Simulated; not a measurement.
# ScS: pressure against volume scale

Periodic Kohn-Sham DFT of a crystal at fixed atoms, scaled to volume_scale times the given cell; pressure positive in compression, energy less spherical unpolarised free atoms, largest_vzz the field gradient of largest size among the nuclei. The results are calculated, by an electronic-structure code.

The cell before it is scaled or strained (space group Fm-3m, No. 225):
```
cell vectors (Å)
   0.0000     2.5830     2.5830
   2.5830     0.0000     2.5830
   2.5830     2.5830     0.0000
atoms (fractions of the cell vectors)
Sc  0.50000  0.50000  0.50000
S   0.00000  0.00000  0.00000
```

Settings of every row: method frozen-core PAW; functional PBE; relativity scalar; k mesh 10x10x10; filling fermi-dirac; smearing width 0.02 eV; wave cutoff 420 eV; paw set soft_2.

Atom start moment: 0 on all atoms.

```csv
row,volume scale,V (Å³/atom),pressure (GPa)
1,0.9405,16.208,10.958
2,0.97,16.716,6.766
3,1,17.233,3.109
4,1.03,17.75,-0.025
5,1.06,18.267,?
```

Question: what pressure should row 5 give?

Worked fit of pressure. Take u = (V_r/V)^(2/3) − 1 with V_r = 16.974 Å³ an atom, which is twice the finite (Eulerian) strain; such expansions in the strain, on which the Birch-Murnaghan equation of state is built, carry the rest volume and the bulk modulus. The shown rows have u = 0.03126, 0.01026, -0.01004, -0.02936. Least squares give pressure = 4.87 + 180.274 × u + 462.51 × u² GPa; a straight line predicts inner rows, each left out in turn, worse (root mean square 0.27 against 0.0051 GPa). The rows lie off it by 0.001, -0.002, 0.002, -0.001. The pressure vanishes at u = -0.0292, or V = 17.75 Å³ an atom, and there the bulk modulus at fixed shape and fractions is B = −V dP/dV = (2/3)(1 + u) dP/du = 99.2 GPa. The withheld row has u = -0.04776, so the fit gives 4.87 + 180.274 × (-0.04776) + 462.51 × (-0.04776)² = -2.685 GPa.

The calculation gave -2.711 GPa. The fit lies 0.026 GPa (0.19 % of the column's range) above it; its largest miss of a shown row is 0.002 GPa. This row lies beyond the range of the fit.

Run times: 5 timed runs behind this (inputs of 2 atoms) took 3.3 to 16 s of wall time each (median 3.4 s), on one thread (processor not recorded). The program was a development build.
